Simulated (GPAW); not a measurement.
Crystal: PtS.

```
CELL_PARAMETERS angstrom
3.49446 0.00000 0.00000
0.00000 3.49446 0.00000
0.00000 0.00000 6.11629
ATOMIC_POSITIONS crystal
Pt 0.00000 0.50000 0.00000
Pt 0.50000 0.00000 0.50000
S 0.00000 0.00000 0.25000
S 0.00000 0.00000 0.75000
```

The cell comes from a database or a generator and needn't be the stable form of this composition.

Base run:

```yaml
Program: GPAW 26.7.0
Functional: LDA
Potentials_or_basis: the program's PAW data sets (release 1.2.1) made for this functional
Cutoff: 450 eV
Basis: pw
k_mesh: 6 × 6 × 4
Occupations: fermi-dirac, width 0.05 eV
Spin: no spin polarisation
```

Its results: band gap on the k mesh 0.30 eV, direct; pressure -6.7 GPa.

**Question.** The run is repeated on the same cell with these changes: functional from LDA to PBEsol; potentials or basis from the program's PAW data sets (release 1.2.1) made for this functional to PAW data sets generated in the run's folder for this functional; cutoff from 450 eV to 600 eV. What comes out?

**Answer.** Band gap on the k mesh 0.34 eV, direct; pressure -2.8 GPa.

Caveats: spin-orbit coupling is left out, which moves the levels of the heavy elements; the cutoff is short for stress and forces, so pressures can be off by a GPa or more (some runs).

Not every run made on this cell is shown here.

Wall-clock times with 4 atoms in the input: LDA single point, 49 s on one thread of Arm Neoverse V2; PBEsol band structure, 3.6 min on one thread of Arm Neoverse V1. Each time covers all that its run computed. The hosts were shared, so the times are rough.
